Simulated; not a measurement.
Crystal: SrFe2As2.

```
CELL_PARAMETERS angstrom
0.00000 2.78915 6.14825
2.75875 0.00000 6.14825
2.75875 2.78915 0.00000
ATOMIC_POSITIONS crystal
Sr 0.00000 0.00000 0.00000
As 0.63880 0.63880 0.36120
As 0.36120 0.36120 0.63880
Fe 0.25000 0.25000 0.25000
Fe 0.75000 0.75000 0.75000
```

Base run:

| Property | Result |
| --- | --- |
| Program | unnamed code |
| Functional | r2SCAN |
| Potentials or basis | built-in PAW |
| Cutoff | 500 eV (not typed: the program's choice for these potentials) |
| k mesh | 7 × 7 × 7 |
| Occupations | fermi-dirac, width 0.05 eV |
| Spin | collinear spin, ferromagnetic start |
| Starting moments | [0.0, 0.0, 0.0, 3.0, 3.0] μB |

Its results: band gap on the k mesh none (metal or under the smearing width); pressure 3.0 GPa; net moment 5.49 μB per cell; site moments Sr +0.02; As -0.03; Fe +2.69 μB; largest force 0.844 eV/Å.

The run is repeated on the same cell with these changes: functional from r2SCAN to PBE; cutoff from 500 eV (not typed: the program's choice for these potentials) to 420 eV (not typed: the program's choice for these potentials); occupations from fermi-dirac, width 0.05 eV to gaussian, width 0.012 eV. What comes out?

Band gap on the k mesh none (metal or under the smearing width); pressure -1.0 GPa; net moment 0.00 μB per cell; site moments Sr +0.00; As +0.00; Fe -1.75, +1.75 μB; largest force 0.723 eV/Å.

Caveats: the magnetic or orbital state may not be the lowest (some runs); only a ferromagnetic start was run, and an antiferromagnetic order may lie lower in energy (some runs); the PAW data sets come from PBE, with cores solved anew for the run's functional, which leaves a small shift of forces and pressure (some runs); the starting moments weren't kept (some runs).

Wall time of the runs with 5 atoms in the input: r2SCAN band structure, 37 s; PBE single point, 93 s. They ran on 2 threads of AMD EPYC 9R45 (Zen 5). Launch command: `dft run input.yaml --threads 2 --pin off --max-ram 5632MiB --backend cpu --events-out ev --progress --plain --runs-dir out`. Each time covers all that its run computed. The hosts were shared, so the times are rough. The program was a development build.
